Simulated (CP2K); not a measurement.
**Ta2O5 in CP2K: the effect of Hubbard term**

The system is Ta2O5.

```
Ta O
1.0
     5.53096    0.00000    0.00000
     1.52901    5.31542    0.00000
    -3.33607   -2.51171    4.45973
Ta O
2 5
Direct
  0.79473 0.76807 0.88091
  0.23193 0.20527 0.11909
  0.01684 0.50278 0.03111
  0.10721 0.08208 0.27369
  0.91792 0.89279 0.72631
  0.49722 0.98316 0.96889
  0.54314 0.45686 0.50000
```

The cell comes from a database or a generator and needn't be the stable form of this composition.

Alike in all runs:

```yaml
Program: CP2K 2026.2
Task: single point
Functional: LDA
Potentials_or_basis: GTH_POTENTIALS Ta GTH-PADE-q13, O GTH-PADE-q6; DZVP-MOLOPT-SR-GTH basis
Density_cutoff: 8163 eV
k_mesh: 5 × 5 × 5
Occupations: fermi-dirac, width 0.05 eV
Spin: no spin polarisation
SCF_solver: diagonalisation with k points
Quickstep_method: GPW
EPS_DEFAULT: 1.0E-9
EPS_SCF: 1.0E-6
MAX_SCF: 100
SCF_GUESS: ATOMIC
k_points_reduced_by_the_point_group: yes
Mesh_centred_on_Gamma: yes
```

```tsv
Hubbard term	gap on the mesh (eV)	largest force (eV/Å)
none	3.59	1.65
Ta d U = 2.0 eV	4.00	1.58
Ta d U = 4.0 eV	4.44	1.59
Ta d U = 6.0 eV	?	?
Ta d U = 8.0 eV	4.57	1.66
```

Task: What does the run with Hubbard term Ta d U = 6.0 eV give?

Result: gap on the mesh 4.64 eV; largest force 1.62 eV/Å.

Worked out: A parabola through the other rows of the gap on the mesh, of slope 0.0459 eV per eV there, gives 4.57 eV, against the run's 4.64. A parabola through the other rows of the largest force, of slope 0.0205 eV/Å per eV there, gives 1.60 eV/Å, against the run's 1.62.

Caveats: spin-orbit coupling is left out, which moves the levels of the heavy elements; an odd mesh through Γ misses points on the zone boundary, where band edges often lie; the basis of atomic orbitals isn't converged, which shifts pressures, moduli and gaps; forces of over 1 eV/Å show positions far from the minimum, so gaps and moduli don't describe the material at rest; this program's U acts on Mulliken populations of all basis functions of the shell, so it isn't the U of plane-wave codes (some runs); energies scatter by some meV and the pressure isn't listed (some runs).

Wall-clock times with 7 atoms in the input: LDA single point, 50 s; LDA+U single point (4 runs), 50 to 56 s each. They ran on one thread of Arm Neoverse V2. Launch command: `OMP_NUM_THREADS=1 cp2k.psmp -i ta2o5_scf.inp -o ta2o5_scf.out`. This isn't a like-for-like benchmark. The hosts were shared, so the times are rough.
